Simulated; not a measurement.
# BN: a jump into a vacancy on the B sites, part 2 of 3

The task, for BN: estimate the barrier for vacancy migration on the B sites.

DFT PBE+D3(BJ), scalar-relativistic, plane waves, PAW. The steps go on from the part before.

## (4) Relaxing the state after the jump

Input file input.yaml:

```yaml
crystal:
  lattice:
    - [-2.506438092, -4.3412781215, 0.0]
    - [-2.5064380921, 4.3412781214, 0.0]
    - [0.0, 0.0, -6.6168481391]
  atoms:
    - { symbol: B, position: [0.3333333333, 0.6666666667, 0.75] }
    - { symbol: B, position: [0.3333333333, 0.1666666667, 0.75] }
    - { symbol: B, position: [0.8333333333, 0.6666666667, 0.75] }
    - { symbol: B, position: [0.1666666667, 0.8333333333, 0.25] }
    - { symbol: B, position: [0.1666666667, 0.3333333333, 0.25] }
    - { symbol: B, position: [0.6666666667, 0.8333333333, 0.25] }
    - { symbol: B, position: [0.6666666667, 0.3333333333, 0.25] }
    - { symbol: "N", position: [0.3333333333, 0.1666666667, 0.25] }
    - { symbol: "N", position: [0.3333333333, 0.6666666667, 0.25] }
    - { symbol: "N", position: [0.8333333333, 0.1666666667, 0.25] }
    - { symbol: "N", position: [0.8333333333, 0.6666666667, 0.25] }
    - { symbol: "N", position: [0.1666666667, 0.8333333333, 0.75] }
    - { symbol: "N", position: [0.1666666667, 0.3333333333, 0.75] }
    - { symbol: "N", position: [0.6666666667, 0.8333333333, 0.75] }
    - { symbol: "N", position: [0.6666666667, 0.3333333333, 0.75] }
total_charge: -3
basis:
  ecutwfc: 420
kpoints:
  mp_grid: { grid: [6, 6, 4] }
hamiltonian:
  xc: pbe
  dispersion: d3bj
scf:
  occupations: { method: gaussian, width: 0.05 }
output:
  forces: true
  stress: true
  eigenvalues: true
  write_density: true
  write_potential: true
  elf: true
  volumetric_format: npy
relax:
  adjacent_minimum: "off"
  f_tol: 0.02
  max_steps: 50
```

On the command line:

```console
$ dft run input.yaml --threads 4 --pin off --max-ram 9216MiB --backend cpu --events-out ev --progress --plain --runs-dir out
```

Log:

```text
Warning: output.stress: scf.convergence.dr2_threshold = 1e-7 eV (the SCF's general default) is looser than the 1.5e-9 eV advised for a printed stress (1e-10 eV for each atom of the cell: 15). What an SCF threshold leaves in a stress goes as its square root, and in the free energy as the threshold itself, and one threshold admits the most on a small cell: of the crystals measured, under no hybrid functional and no lock of the moments, on runs that ended without the residual-converged pass, on stresses that held no estimate of that error, the worst erred by over 100 MPa in a component at 1e-7 eV an atom and by under 5 at 1e-10. Every solve of this run answers to scf.convergence.dr2_threshold, and the tensor of one is reported: a single SCF on the reported geometry and on this run's grids (its basis.xc_grid and basis.ecutrho_ratio typed), with scf.convergence.dr2_threshold at 1.5e-9 eV or tighter, prints it and tightens no other solve. Else set scf.convergence.dr2_threshold to 1.5e-9 eV or tighter. The threshold is an SCF's pass mark: one that does not reach it within its budget of iterations ends unconverged, or closes short of it on a stop that the run arms, and scf.convergence.dr2_threshold's page says what that costs each kind of run
Warning: RAYON_NUM_THREADS=4 ignored (pool sized by the plan → 4); use --threads N
[... 9 set-up lines as earlier in the session ...]
Crystal: 15 atoms, lattice volume = 143.998 Å³
Basis set: ecut = 420 eV, 2837 PW (Γ), exchange–correlation on 72×72×90 points (8 copies of the dense FFT grid, shifted against one another)
Bands: 47, of which v1, the nominal top of the filled ones, is band 32 counted from 1 (31 counted from 0)
[... 2 set-up lines as earlier in the session ...]
k-points: 21 of 144 (time reversal used)
[... 8 set-up lines as earlier in the session ...]
SCF iter   1: F=—  HF=-4162.263135 eV  |F-HF|=—  |Δ(HF+E_count)|=         —  Δρ=8.34e-2  dr2=1.64e1  ethr=1.77e-3  ⟨swp⟩=7.8  Hψ=5007  notcnv=0  defer=59
preconditioner: auto → Resta (q_TF=auto, 2.383 Å⁻¹)  ε∞=3.8  [insulator: Δε(μ)=1.639 eV  Ē_g=14.723 eV  σ=0.050 eV  W_gap=1.00  n_scr=22 (ndim 8)  ℏωp=24.8 eV  f_vac=0.026  D(μ)=0.00/eV (n_scr^D=0)  ε∞_Penn≈3.8]
SCF iter   2: F=—  HF=-4157.755614 eV  |F-HF|=—  |Δ(HF+E_count)|=    4.51e0  Δρ=3.27e-2  dr2=1.65e0  ethr=1.77e-3  ⟨swp⟩=3.5  Hψ=2127  notcnv=0  defer=172
preconditioner: auto → LDOS  [metal: Δε(μ)=0.045 eV  Ē_g=14.722 eV  σ=0.050 eV  W_gap=0.42  n_scr=22 (ndim 8)  ℏωp=24.8 eV  f_vac=0.023  D(μ)=6.15/eV (n_scr^D=52)  β→1.0]
SCF iter   3: F=—  HF=-4157.247599 eV  |F-HF|=—  |Δ(HF+E_count)|=   5.08e-1  Δρ=1.87e-2  dr2=6.28e-1  ethr=1.77e-3  ⟨swp⟩=3.0  Hψ=1941  notcnv=0  defer=166
SCF iter   4: F=—  HF=-4157.220109 eV  |F-HF|=—  |Δ(HF+E_count)|=   2.75e-2  Δρ=5.04e-3  dr2=3.04e-2  ethr=9.82e-4  ⟨swp⟩=2.0  Hψ=1211  notcnv=0  defer=166
SCF iter   5: F=—  HF=-4157.227192 eV  |F-HF|=—  |Δ(HF+E_count)|=   7.08e-3  Δρ=1.83e-3  dr2=7.98e-3  ethr=4.75e-5  ⟨swp⟩=2.0  Hψ=1518  notcnv=0  defer=166
SCF iter   6: F=—  HF=-4157.227656 eV  |F-HF|=—  |Δ(HF+E_count)|=   4.64e-4  Δρ=8.17e-4  dr2=9.78e-4  ethr=1.25e-5  ⟨swp⟩=2.5  Hψ=1420  notcnv=0  defer=166
SCF iter   7: F=—  HF=-4157.227835 eV  |F-HF|=—  |Δ(HF+E_count)|=   1.79e-4  Δρ=5.05e-4  dr2=1.03e-3  ethr=1.53e-6  ⟨swp⟩=2.3  Hψ=1410  notcnv=0  defer=166
SCF iter   8: F=—  HF=-4157.227807 eV  |F-HF|=—  |Δ(HF+E_count)|=   2.83e-5  Δρ=1.52e-4  dr2=4.98e-5  ethr=1.53e-6  ⟨swp⟩=1.0  Hψ=821  notcnv=0  defer=166
SCF iter   9: F=-4157.227799 eV  HF=-4157.227805 eV  |F-HF|=6.54e-6  |Δ(HF+E_count)|=   1.37e-6  Δρ=6.60e-5  dr2=9.54e-6  ethr=1.56e-8  ⟨swp⟩=22.5  Hψ=9783  notcnv=0
SCF 1 converged in 9 iterations: F = -4157.227799 eV  dr2 = 9.54e-6
relax step   1: F+E_penalty+E_count = -4157.22779893 eV  Δ(F+E_penalty+E_count) = +0.000e0 eV  max|allowed force component| = 2.290e0 eV/Å  Δτ_max = 0.0000 Å  (9 SCF iters, dr2 threshold 1.00e-5 eV, accepted)
[... 2 set-up lines as earlier in the session ...]
iter 1 solved again at ethr=9.40e-4 eV; its pass at ethr=3.10e-3 eV (dr2=6.02e-1 eV) is discarded
SCF iter   1: F=—  HF=-4157.461801 eV  |F-HF|=—  |Δ(HF+E_count)|=         —  Δρ=1.41e-2  dr2=6.04e-1  ethr=9.40e-4  ⟨swp⟩=1.0  Hψ=2625  notcnv=0  defer=149
preconditioner: auto → Kerker (q_TF=auto, 2.383 Å⁻¹)  [metal: Δε(μ)=0.017 eV  Ē_g=14.815 eV  σ=0.050 eV  W_gap=0.19  n_scr=22 (ndim 8)  ℏωp=24.8 eV  f_vac=0.002  D(μ)=5.65/eV (n_scr^D=40)]
SCF iter   2: F=—  HF=-4157.426122 eV  |F-HF|=—  |Δ(HF+E_count)|=   3.57e-2  Δρ=4.64e-3  dr2=8.96e-2  ethr=9.40e-4  ⟨swp⟩=1.0  Hψ=829  notcnv=0  defer=149
SCF iter   3: F=—  HF=-4157.420362 eV  |F-HF|=—  |Δ(HF+E_count)|=   5.76e-3  Δρ=2.40e-3  dr2=4.01e-3  ethr=1.40e-4  ⟨swp⟩=1.0  Hψ=829  notcnv=0  defer=158
SCF iter   4: F=—  HF=-4157.419899 eV  |F-HF|=—  |Δ(HF+E_count)|=   4.63e-4  Δρ=1.80e-3  dr2=1.29e-2  ethr=6.26e-6  ⟨swp⟩=2.1  Hψ=1106  notcnv=0  defer=158
SCF iter   5: F=—  HF=-4157.419361 eV  |F-HF|=—  |Δ(HF+E_count)|=   5.38e-4  Δρ=2.90e-4  dr2=5.65e-4  ethr=6.26e-6  ⟨swp⟩=1.0  Hψ=843  notcnv=0  defer=158
SCF iter   6: F=—  HF=-4157.419305 eV  |F-HF|=—  |Δ(HF+E_count)|=   5.62e-5  Δρ=2.02e-4  dr2=1.37e-4  ethr=8.82e-7  ⟨swp⟩=1.9  Hψ=1018  notcnv=0  defer=158
SCF iter   7: F=—  HF=-4157.419301 eV  |F-HF|=—  |Δ(HF+E_count)|=   4.66e-6  Δρ=1.32e-4  dr2=5.61e-5  ethr=1.56e-7  ⟨swp⟩=17.8  Hψ=8551  notcnv=0
SCF iter   8: F=-4157.419293 eV  HF=-4157.419299 eV  |F-HF|=6.02e-6  |Δ(HF+E_count)|=   1.89e-6  Δρ=4.45e-5  dr2=6.75e-6  ethr=8.76e-8  ⟨swp⟩=10.6  Hψ=6496  notcnv=0
SCF 2 converged in 8 iterations: F = -4157.419293 eV  dr2 = 6.75e-6
relax step   2: F+E_penalty+E_count = -4157.41929272 eV  Δ(F+E_penalty+E_count) = -1.915e-1 eV  max|allowed force component| = 1.024e0 eV/Å  Δτ_max = 0.0277 Å  (8 SCF iters, dr2 threshold 1.00e-4 eV, accepted)
iter 1 solved again at ethr=5.42e-4 eV; its pass at ethr=3.10e-3 eV (dr2=3.47e-1 eV) is discarded
SCF iter   1: F=—  HF=-4157.476834 eV  |F-HF|=—  |Δ(HF+E_count)|=         —  Δρ=1.04e-2  dr2=3.47e-1  ethr=5.42e-4  ⟨swp⟩=1.0  Hψ=2575  notcnv=0  defer=147
preconditioner: auto → Kerker (q_TF=auto, 2.383 Å⁻¹)  [metal: Δε(μ)=0.012 eV  Ē_g=14.818 eV  σ=0.050 eV  W_gap=0.13  n_scr=22 (ndim 8)  ℏωp=24.8 eV  f_vac=0.002  D(μ)=5.78/eV (n_scr^D=52)]
SCF iter   2: F=—  HF=-4157.459066 eV  |F-HF|=—  |Δ(HF+E_count)|=   1.78e-2  Δρ=3.17e-3  dr2=4.14e-2  ethr=5.42e-4  ⟨swp⟩=1.0  Hψ=829  notcnv=0  defer=147
SCF iter   3: F=—  HF=-4157.456319 eV  |F-HF|=—  |Δ(HF+E_count)|=   2.75e-3  Δρ=1.56e-3  dr2=3.96e-3  ethr=6.46e-5  ⟨swp⟩=1.0  Hψ=829  notcnv=0  defer=158
SCF iter   4: F=—  HF=-4157.455689 eV  |F-HF|=—  |Δ(HF+E_count)|=   6.30e-4  Δρ=4.80e-4  dr2=1.40e-3  ethr=6.18e-6  ⟨swp⟩=2.0  Hψ=947  notcnv=0  defer=158
SCF iter   5: F=—  HF=-4157.455596 eV  |F-HF|=—  |Δ(HF+E_count)|=   9.27e-5  Δρ=1.61e-4  dr2=7.49e-5  ethr=2.19e-6  ⟨swp⟩=1.0  Hψ=829  notcnv=0  defer=158
SCF iter   6: F=-4157.455572 eV  HF=-4157.455573 eV  |F-HF|=1.11e-6  |Δ(HF+E_count)|=   2.26e-5  Δρ=4.47e-5  dr2=4.67e-6  ethr=1.02e-7  ⟨swp⟩=19.0  Hψ=9379  notcnv=0
SCF 3 converged in 6 iterations: F = -4157.455572 eV  dr2 = 4.67e-6
  Residual-converged pass: ⟨swp⟩=1.0  Hψ=1072  notcnv=0  max |occ|·‖R‖ = 7.0e-9 eV (tolerance 1.0e-8 eV)  dr2=4.67e-6  dr2_onsite=4.51e-8  max |Δocc| = 1.1e-10
relax step   3: F+E_penalty+E_count = -4157.45557237 eV  Δ(F+E_penalty+E_count) = -3.628e-2 eV  max|allowed force component| = 9.125e-2 eV/Å  Δτ_max = 0.0152 Å  (6 SCF iters, dr2 threshold 6.55e-5 eV, accepted)
SCF iter   1: F=—  HF=-4157.456208 eV  |F-HF|=—  |Δ(HF+E_count)|=         —  Δρ=6.46e-4  dr2=1.55e-3  ethr=8.59e-5  ⟨swp⟩=1.4  Hψ=1334  notcnv=0  defer=21
preconditioner: auto → Kerker (q_TF=auto, 2.383 Å⁻¹)  [metal: Δε(μ)=0.015 eV  Ē_g=14.793 eV  σ=0.050 eV  W_gap=0.17  n_scr=22 (ndim 8)  ℏωp=24.8 eV  f_vac=0.001  D(μ)=8.43/eV (n_scr^D=96)]
SCF iter   2: F=—  HF=-4157.456139 eV  |F-HF|=—  |Δ(HF+E_count)|=   6.91e-5  Δρ=2.13e-4  dr2=2.87e-4  ethr=2.42e-6  ⟨swp⟩=1.1  Hψ=1157  notcnv=0  defer=21
SCF iter   3: F=—  HF=-4157.456105 eV  |F-HF|=—  |Δ(HF+E_count)|=   3.44e-5  Δρ=1.17e-4  dr2=7.29e-5  ethr=4.48e-7  ⟨swp⟩=1.2  Hψ=839  notcnv=0  defer=21
SCF iter   4: F=—  HF=-4157.456095 eV  |F-HF|=—  |Δ(HF+E_count)|=   1.03e-5  Δρ=3.92e-5  dr2=3.48e-6  ethr=1.14e-7  ⟨swp⟩=1.3  Hψ=843  notcnv=0  defer=21
iter 5 did not close the SCF: its close was put off for the readings that it lacked (scf_convergence_deferred on its scf_iter line)
SCF iter   5: F=-4157.456094 eV  HF=-4157.456094 eV  |F-HF|=1.73e-7  |Δ(HF+E_count)|=   7.77e-7  Δρ=1.34e-5  dr2=3.78e-7  ethr=5.44e-9  ⟨swp⟩=2.0  Hψ=1169  notcnv=0  defer=21
SCF iter   6: F=-4157.456094 eV  HF=-4157.456094 eV  |F-HF|=1.21e-9  |Δ(HF+E_count)|=   4.45e-8  Δρ=2.90e-6  dr2=1.94e-8  ethr=5.90e-10  ⟨swp⟩=12.1  Hψ=6966  notcnv=0
SCF 4 converged in 6 iterations: F = -4157.456094 eV  dr2 = 1.94e-8
relax step   4: F+E_penalty+E_count = -4157.45609390 eV  Δ(F+E_penalty+E_count) = -5.215e-4 eV  max|allowed force component| = 1.341e-2 eV/Å  Δτ_max = 0.0022 Å  (6 SCF iters, dr2 threshold 5.20e-7 eV, accepted)
iter 1 solved again at ethr=3.04e-11 eV; its pass at ethr=3.10e-3 eV (dr2=1.94e-8 eV) is discarded
SCF iter   1: F=—  HF=-4157.456113 eV  |F-HF|=—  |Δ(HF+E_count)|=         —  Δρ=2.87e-6  dr2=1.94e-8  ethr=3.04e-11  ⟨swp⟩=1.0  Hψ=2478  notcnv=0
preconditioner: auto → Kerker (q_TF=auto, 2.383 Å⁻¹)  [metal: Δε(μ)=0.019 eV  Ē_g=14.793 eV  σ=0.050 eV  W_gap=0.22  n_scr=22 (ndim 8)  ℏωp=24.8 eV  f_vac=0.001  D(μ)=8.45/eV (n_scr^D=96)]
iter 2 did not close the SCF: its close was put off for the readings that it lacked (scf_convergence_deferred on its scf_iter line)
SCF iter   2: F=-4157.456094 eV  HF=-4157.456094 eV  |F-HF|=1.77e-9  |Δ(HF+E_count)|=   1.94e-5  Δρ=1.92e-6  dr2=8.29e-9  ethr=3.03e-11  ⟨swp⟩=1.0  Hψ=826  notcnv=0
iter 3 did not close the SCF: its close was put off for the readings that it lacked (scf_convergence_deferred on its scf_iter line)
SCF iter   3: F=-4157.456094 eV  HF=-4157.456094 eV  |F-HF|=1.25e-10  |Δ(HF+E_count)|=   3.95e-9  Δρ=5.40e-7  dr2=8.26e-10  ethr=1.30e-11  ⟨swp⟩=2.0  Hψ=1222  notcnv=0
iter 4 did not close the SCF: its close was put off for the readings that it lacked (scf_convergence_deferred on its scf_iter line)
SCF iter   4: F=-4157.456094 eV  HF=-4157.456094 eV  |F-HF|=2.88e-10  |Δ(HF+E_count)|=  3.30e-10  Δρ=2.76e-7  dr2=3.65e-10  ethr=1.29e-12  ⟨swp⟩=2.3  Hψ=1420  notcnv=0
iter 5 did not close the SCF: its close was put off for the readings that it lacked (scf_convergence_deferred on its scf_iter line)
SCF iter   5: F=-4157.456094 eV  HF=-4157.456094 eV  |F-HF|=5.00e-11  |Δ(HF+E_count)|=  1.82e-12  Δρ=1.14e-7  dr2=6.09e-11  ethr=1.00e-12  ⟨swp⟩=1.0  Hψ=826  notcnv=0
SCF iter   6: F=-4157.456094 eV  HF=-4157.456094 eV  |F-HF|=1.27e-11  |Δ(HF+E_count)|=  6.37e-12  Δρ=4.35e-8  dr2=1.05e-11  ethr=1.00e-12  ⟨swp⟩=5.0  Hψ=3941  notcnv=0
SCF 5 converged in 6 iterations: F = -4157.456094 eV  dr2 = 1.05e-11
relax step   5: F+E_penalty+E_count = -4157.45609391 eV  Δ(F+E_penalty+E_count) = -8.219e-9 eV  max|allowed force component| = 1.339e-2 eV/Å  Δτ_max = 0.0000 Å  (6 SCF iters, accepted)
SCF converged after 6 iterations
Free energy (F): -4157.456094 eV
Harris-Foulkes:  -4157.456094 eV  (|F-HF|=1.27e-11)
Internal energy: -4157.445530 eV  (E = F + TS)
E sigma→0 (E₀):  -4157.450812 eV
Entropy (-TS):   -0.010564 eV (-0.704 meV/atom)
Fermi energy:    7.530661 eV
--- Per-component energies (eV) ---
  E_band       = -155.996441
  E_kinetic    = 1462.371086
  E_local      = -2753.187209  (includes V_loc(G=0)·N_el)
  E_nonlocal   = 457.702601
  E_hartree    = 885.232912
  E_xc         = -732.397910
  E_vxc        = -912.111660  (∫ρ·V_xc dr)
  E_paw        = -1577.137080  (= ΣΔE_a)
  E_vpaw       = -181.237875  (= ΣTr[D̂ρ^β])
  E_aug_tail   = 0.000813  (compensation charges beyond the density's cutoff)
  E_ewald      = -1897.999518
  E_disp       = -2.031224  (pairwise vdW)
  E_smearing   = -0.010564  (= −TS)
  E_closure    = -0.000000  (closes the sum)
  E_deformation_potential = -38.077920  (in the stress; not in F)
  Σ components = -4157.456094   (vs F -4157.456094, Δ=0.00e0)
--- Forces (eV/Å), atoms counted from 1 ---
  atom   1  B      0.00000000    -0.00223287     0.00000000
  atom   2  B     -0.00193372     0.00111643     0.00000000
  atom   3  B      0.00193372     0.00111643     0.00000000
  atom   4  B     -0.00000000     0.00000000    -0.00000000
  atom   5  B     -0.00216940    -0.00125250    -0.00000000
  atom   6  B      0.00216940    -0.00125250    -0.00000000
  atom   7  B     -0.00000000     0.00250500    -0.00000000
  atom   8  N      0.00243234    -0.00140431     0.00000000
  atom   9  N     -0.00000000     0.00280862     0.00000000
  atom  10  N      0.00000000     0.00000000     0.00000000
  atom  11  N     -0.00243234    -0.00140431     0.00000000
  atom  12  N     -0.00000000     0.00000000    -0.00000000
  atom  13  N      0.01159748     0.00669581    -0.00000000
  atom  14  N     -0.01159748     0.00669581    -0.00000000
  atom  15  N      0.00000000    -0.01339162     0.00000000
  max |Σ_I F_I| component: 1.94e-16 eV/Å
--- Stress (GPa, compression-positive) ---
       -3.240444      -0.000000       0.000000
       -0.000000      -3.240444      -0.000000
        0.000000      -0.000000     -15.085032
  P = ⅓ Tr σ = -7.1886 GPa (-71.886 kbar)
--- Band table (eV; the first three rows and the last of 21) ---
  k-point 0: bands = ["-15.2286", "-12.1447", "-12.1447", "-12.1088", "-11.3247", "-8.8068", "-7.6237", "-7.6237", "-6.4773", "-6.4330", "-6.4330", "-2.9705", "-2.7882", "-2.7882", "-1.6935", "-1.6935", "-1.6583", "0.8863", "1.1248", "1.1248", "1.4488", "1.4815", "1.4815", "1.6702", "1.8310", "3.0751", "3.0751", "4.7214", "5.0109", "5.0109", "7.4313", "7.4313", "7.6573", "7.8576", "7.8576", "8.8051", "10.5154", "10.5154", "12.1683", "12.1683", "12.2363", "13.7831", "14.0251", "14.0251", "14.5830", "15.3195", "15.3195"]
  k-point 1: bands = ["-15.2270", "-12.1444", "-12.1444", "-12.1083", "-11.3334", "-8.8053", "-7.6208", "-7.6208", "-6.4820", "-6.4391", "-6.4391", "-2.8434", "-2.7953", "-2.7953", "-1.6934", "-1.6934", "-1.6582", "0.6266", "1.1254", "1.1254", "1.3397", "1.5388", "1.5388", "1.7820", "1.8307", "3.0748", "3.0748", "4.7928", "4.9967", "4.9967", "7.3462", "7.3462", "7.4546", "7.9020", "7.9020", "9.5396", "10.2508", "10.2508", "12.2405", "12.2549", "12.2549", "12.9958", "14.0254", "14.0254", "14.3755", "15.6022", "15.6022"]
  k-point 2: bands = ["-15.2256", "-12.1442", "-12.1442", "-12.1079", "-11.3422", "-8.8039", "-7.6179", "-7.6179", "-6.4869", "-6.4454", "-6.4454", "-2.8025", "-2.8025", "-2.7010", "-1.6937", "-1.6937", "-1.6584", "0.3576", "1.1252", "1.1252", "1.2574", "1.5986", "1.5986", "1.8302", "1.8741", "3.0740", "3.0740", "4.8717", "4.9735", "4.9735", "7.2542", "7.2880", "7.2880", "7.9406", "7.9406", "9.9926", "9.9926", "10.9634", "11.5437", "12.2287", "12.3299", "12.3299", "14.0254", "14.0254", "14.2376", "15.8715", "15.9248"]
  k-point 20: bands = ["-13.7419", "-13.7087", "-13.6836", "-11.5479", "-10.4224", "-10.0462", "-8.4840", "-7.2890", "-5.4936", "-4.7113", "-3.0917", "-3.0740", "-3.0595", "-1.4952", "-1.4738", "-1.4371", "-1.4166", "-0.8684", "-0.7571", "-0.6467", "-0.5679", "0.6802", "1.3061", "1.8634", "1.9422", "2.0794", "2.5302", "3.9244", "4.3820", "4.9009", "5.9256", "6.8703", "7.2669", "10.6482", "10.6852", "10.8078", "11.0074", "12.3085", "12.8165", "12.9689", "14.4538", "14.6400", "14.6890", "14.7851", "14.8098", "14.8406", "14.9703"]
--- Relaxed structure (5 steps of the walk, 5 accepted, 0 SCFs on fresh bases) ---
  F+E_penalty+E_count = -4157.45609391 eV   max|allowed force component| = 1.339e-2 eV/Å
  atoms:
    - { symbol: B, position: [0.3375522080773013, 0.6624477919226988, 0.7500000000000001] }
    - { symbol: B, position: [0.3375522080773013, 0.1751044161546026, 0.7500000000000001] }
    - { symbol: B, position: [0.8248955838453975, 0.6624477919226988, 0.7500000000000001] }
    - { symbol: B, position: [0.16666666666666669, 0.8333333333333335, 0.25000000000000006] }
    - { symbol: B, position: [0.16560538586627757, 0.3328026929331388, 0.25000000000000006] }
    - { symbol: B, position: [0.6671973070668612, 0.8343946141337225, 0.25000000000000006] }
    - { symbol: B, position: [0.6671973070668612, 0.3328026929331388, 0.25000000000000006] }
    - { symbol: N, position: [0.3331739444689694, 0.1663478889379388, 0.25000000000000006] }
    - { symbol: N, position: [0.33317394446896936, 0.6668260555310307, 0.25000000000000006] }
    - { symbol: N, position: [0.8333333333333335, 0.16666666666666663, 0.25000000000000006] }
    - { symbol: N, position: [0.8336521110620613, 0.6668260555310306, 0.25000000000000006] }
    - { symbol: N, position: [0.16666666666666669, 0.8333333333333335, 0.7500000000000001] }
    - { symbol: N, position: [0.17596878609741212, 0.33798439304870603, 0.7500000000000001] }
    - { symbol: N, position: [0.662015606951294, 0.824031213902588, 0.7500000000000001] }
    - { symbol: N, position: [0.6620156069512939, 0.337984393048706, 0.7500000000000001] }
```

It took 16 s on 4 threads of Arm Neoverse V2, shared host; peak memory 0.5 GiB.

The steps of the relaxation:

```csv
step,energy from step 1 (eV/cell),largest force component (eV/Å)
1,0.0000,2.2902
2,-0.1915,1.0236
3,-0.2278,0.0912
4,-0.2283,0.0134
5,-0.2283,0.0134
```

Step 1 is the start.

Density in a lattice plane of the grid's cell (edges 5.01 and 5.01 Å, at 0.250 of the third edge), which holds B and N.

Values in e/Å³, 12 rows by 12 columns:
```
0.31 0.54 0.87 0.90 0.55 0.31 0.31 0.53 0.87 0.89 0.55 0.31
1.00 0.87 0.38 0.88 1.03 1.05 1.00 0.87 0.38 0.88 1.03 1.05
1.71 0.90 0.88 1.81 2.90 2.90 1.69 0.89 0.88 1.79 2.89 2.91
1.00 0.55 1.03 2.90 3.70 2.88 0.99 0.54 1.02 2.88 3.70 2.89
0.31 0.31 1.05 2.90 2.88 1.05 0.30 0.31 1.04 2.89 2.89 1.06
0.14 0.31 1.00 1.69 0.99 0.30 0.14 0.30 0.99 1.69 1.00 0.31
0.31 0.53 0.87 0.89 0.54 0.31 0.30 0.53 0.87 0.89 0.55 0.31
1.00 0.87 0.38 0.88 1.02 1.04 0.99 0.87 0.38 0.88 1.04 1.05
1.71 0.89 0.88 1.79 2.88 2.89 1.69 0.89 0.88 1.81 2.90 2.91
1.00 0.55 1.03 2.89 3.70 2.89 1.00 0.55 1.04 2.90 3.70 2.89
0.31 0.31 1.05 2.91 2.89 1.06 0.31 0.31 1.05 2.91 2.89 1.06
0.14 0.31 1.00 1.71 1.00 0.31 0.14 0.31 1.00 1.71 1.00 0.31
```
Columns run along the first of these edges and rows up along the second, over one cell in 12 and 12 even steps from the bottom left corner. Atoms in the plane (fractional): B at (0.17, 0.83), B at (0.17, 0.33), B at (0.67, 0.83), B at (0.67, 0.33), N at (0.33, 0.17), N at (0.33, 0.67), N at (0.83, 0.17), N at (0.83, 0.67).

ELF in the same plane.

Values, 12 rows by 12 columns:
```
0.21 0.29 0.39 0.41 0.31 0.22 0.21 0.29 0.38 0.40 0.31 0.22
0.76 0.39 0.01 0.39 0.74 0.66 0.76 0.38 0.01 0.39 0.74 0.66
0.91 0.41 0.39 0.90 0.63 0.68 0.91 0.41 0.39 0.90 0.63 0.68
0.76 0.31 0.74 0.63 0.10 0.66 0.76 0.31 0.74 0.64 0.10 0.66
0.21 0.22 0.66 0.68 0.66 0.66 0.21 0.22 0.66 0.68 0.66 0.66
0.03 0.21 0.76 0.91 0.76 0.21 0.03 0.21 0.76 0.91 0.76 0.21
0.21 0.29 0.38 0.41 0.31 0.22 0.21 0.29 0.39 0.41 0.31 0.22
0.76 0.38 0.01 0.39 0.74 0.66 0.76 0.39 0.01 0.38 0.74 0.66
0.91 0.40 0.39 0.90 0.64 0.68 0.91 0.41 0.38 0.89 0.63 0.68
0.76 0.31 0.74 0.63 0.10 0.66 0.76 0.31 0.74 0.63 0.10 0.66
0.21 0.22 0.66 0.68 0.66 0.66 0.21 0.22 0.66 0.68 0.66 0.66
0.03 0.21 0.76 0.91 0.76 0.21 0.03 0.21 0.76 0.91 0.76 0.21
```
Columns run along the first of these edges and rows up along the second, over one cell in 12 and 12 even steps from the bottom left corner. Atoms in the plane (fractional): B at (0.17, 0.83), B at (0.17, 0.33), B at (0.67, 0.83), B at (0.67, 0.33), N at (0.33, 0.17), N at (0.33, 0.67), N at (0.83, 0.17), N at (0.83, 0.67).

Both are smooth fields of the valence electrons: close to the nuclei they are not physical.

Outside the cores ELF peaks at 0.91 on the N–B line, 0.7 Å from N; 0.89 beside N, off the lines to its neighbours, 0.6 Å from N.

(Continued in part 3 of 3.)
